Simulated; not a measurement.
# The polar optical mode of CsI, worked through

Theory: DFT LDA, scalar-relativistic, plane waves, PAW. Plane waves to 420 eV; Γ-centred k mesh 6×6×6; fixed occupations. No spin polarisation. Phonons by linear response, acoustic sum rule imposed.

Relaxed structure:
```yaml
crystal:
  lattice:
    - [0.00000, 3.72909, 3.72909]
    - [3.72909, 0.00000, 3.72909]
    - [3.72909, 3.72909, 0.00000]
  atoms:
    - { symbol: Cs, position: [0.00000, 0.00000, 0.00000] }
    - { symbol: I, position: [0.50000, 0.50000, 0.50000] }
```

Spin–orbit coupling is left out, which matters for heavy elements.

Linear response gives ν_TO = 71.6 cm⁻¹, Born charges ±1.206 e (positive on Cs) and ε∞ = 3.042. The primitive cell holds 103.714 Å³, and the masses are 132.905 and 126.904 amu.

Q: Find ν_LO and the static dielectric constant.

A: The long-wave field adds a restoring force: ω_LO² − ω_TO² = Z*²e²/(ε_vac ε∞ μV). In these units ν_LO² − ν_TO² = 4.92064×10⁷ Z*²/(μ V ε∞) cm⁻², with μ = m₁m₂/(m₁ + m₂) = 64.918 amu: 3495 cm⁻². So ν_LO = √(71.6² + 3495) = 92.9 cm⁻¹, and the run gives 92.9. Lyddane–Sachs–Teller then gives ε0 = ε∞ (ν_LO/ν_TO)² = 5.11, against 5.12 in the run (it forms both from the same three quantities, so the match checks the arithmetic only). Between ν_TO and ν_LO the dielectric function is negative and an undamped crystal reflects fully: a reststrahlen band from 107.7 to 139.6 μm.

Q: What do the Clausius–Mossotti polarisability and the Szigeti charge come to?

A: With the Lorentz local field, α = (3V/4π)(ε∞ − 1)/(ε∞ + 2) = 10.03 Å³ for the pair, and e_S = 3Z*/(ε∞ + 2) = 0.72 e. The Born charge includes the electrons' response to the dipole's own local field, and e_S takes that enhancement out. The Lorentz field assumes point-like polarisable ions, a fair picture at this small ε∞.

Q: How strongly does a slow electron couple to the LO mode?

A: For one isotropic parabolic band, Fröhlich's constant is α_F = (1/ε∞ − 1/ε0) √(m* Ry/ħω_LO), with Ry = 13.606 eV, ħω_LO = 11.5 meV and m* in free-electron masses: α_F = 0.1333 × 34.38 × √m* = 4.58 √m*. The band mass isn't part of this run; for m* = 0.1, 0.3 and 1 it gives 1.45, 2.51, 4.58. In weak coupling the polaron lies α_F ħω_LO below the band edge (29 meV at m* = 0.3) with a mass m*(1 + α_F/6); past α_F of about 5 or 6 that expansion fails. A semilocal functional's ε∞ tends to be too large, which taken alone lowers α_F.

This rock-salt form isn't the usual stable structure of the compound.

Timing: the LDA phonon run behind this took 63 s of wall time on one thread (processor not recorded). The program was a development build.
